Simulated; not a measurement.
Runs of the program on ZrO2. It takes space group Pca2_1 (No. 29, orthorhombic). Conventional cell: a = 5.260 Å, b = 5.068 Å, c = 5.077 Å, α = 90.00°, β = 90.00°, γ = 90.00°. Zr (site symmetry 1) has 7 O at 2.05 to 2.26 Å as nearest neighbours. O (site symmetry 1) has 4 Zr at 2.11 to 2.26 Å as nearest neighbours. Around O (site symmetry 1) lie 3 Zr at 2.05 to 2.15 Å. Measurements of this composition are mostly on another form, of space group No. 14.

```tsv
task	level	cell	k mesh	cutoff (eV)	smearing	points for each segment of the path	target pressure (GPa)	gap on the mesh (eV)	pressure (GPa)	relaxed volume (Å³/atom)	largest force (eV/Å)
band structure	BLYP	as given	4 × 4 × 4	420	fermi-dirac 0.05 eV	10	-	3.92	(a)	-	(b)
single point	PBE	as given	5 × 5 × 5	420	gaussian 0.011 eV	-	-	3.89	6.2	-	0.24
relaxation of cell and atoms	RPBE+D3(BJ)	relaxed	5 × 5 × 5	420	fermi-dirac 0.05 eV	-	-	3.85	0.0	10.24	0.01
relaxation of cell and atoms	PBE+D4	relaxed	5 × 5 × 5	420	fermi-dirac 0.05 eV	-	-	3.90	0.0	11.40	-
single point	PBE	as given	9 × 9 × 9	420	fermi-dirac 0.05 eV	-	-	3.89	6.2	-	0.24
relaxation of cell and atoms	PBE	relaxed	5 × 5 × 5	420	fermi-dirac 0.05 eV	-	-	3.86	0.0	11.60	0.01
relaxation of cell and atoms	PBE	relaxed to 30 GPa	4 × 4 × 4	420	fermi-dirac 0.05 eV	-	30	3.74	30.0	-	-
band structure	r2SCAN	as given	4 × 4 × 4	500	fermi-dirac 0.05 eV	10	-	4.40	2.5	-	0.23
relaxation of cell and atoms	PBE	relaxed to 20 GPa	4 × 4 × 4	420	fermi-dirac 0.05 eV	-	20	4.05	20.0	-	-
single point	PBE	as given	5 × 5 × 5	250	fermi-dirac 0.05 eV	-	-	3.92	1.7	-	0.37
band structure	revPBE	as given	4 × 4 × 4	420	fermi-dirac 0.05 eV	10	-	(c)	9.5	-	0.25
band structure	PBE	as given	5 × 5 × 5	420	fermi-dirac 0.05 eV	10	-	3.89	6.2	-	0.24
```

Alike in all rows: potentials or basis built-in PAW; no spin polarisation.

Question: Fill in the values left out.

Answer: (a) 12.9; (b) 0.26; (c) 3.91.

Caveats: odd divisions of the mesh miss points on the zone boundary, where band edges often lie, so the gap on the mesh can be too wide (some runs); the plane-wave basis is chosen anew once the cell has moved, so the energies of steps on either side of that aren't comparable (some runs); the PAW data sets come from PBE, with cores solved anew for the run's functional, which leaves a small shift of forces and pressure (some runs); the pressure holds a Pulay correction of +78.1 GPa for the finite cutoff (some runs); the cutoff lies under the one recommended for these potentials (some runs).

A k mesh can miss the band edges, and the runs leave out spin-orbit coupling on Zr.

Run times: 12 timed runs behind this (inputs of 12 atoms) took 2.8 to 79 s of wall time each (median 45 s), on 4 threads of Arm Neoverse V1 or Arm Neoverse V2. Among them: PBE single point (3 runs), 2.8 to 23 s each; BLYP band structure, 28 s; revPBE band structure, 43 s; r2SCAN band structure, 47 s; PBE+D4 cell relaxation, 68 s; RPBE+D3(BJ) cell relaxation, 70 s. Launch command: `dft run input.yaml --threads 4 --pin off --max-ram 11264MiB --backend cpu --events-out ev --progress --plain --runs-dir out`. This isn't a like-for-like benchmark. The hosts were shared, and the program was a development build.
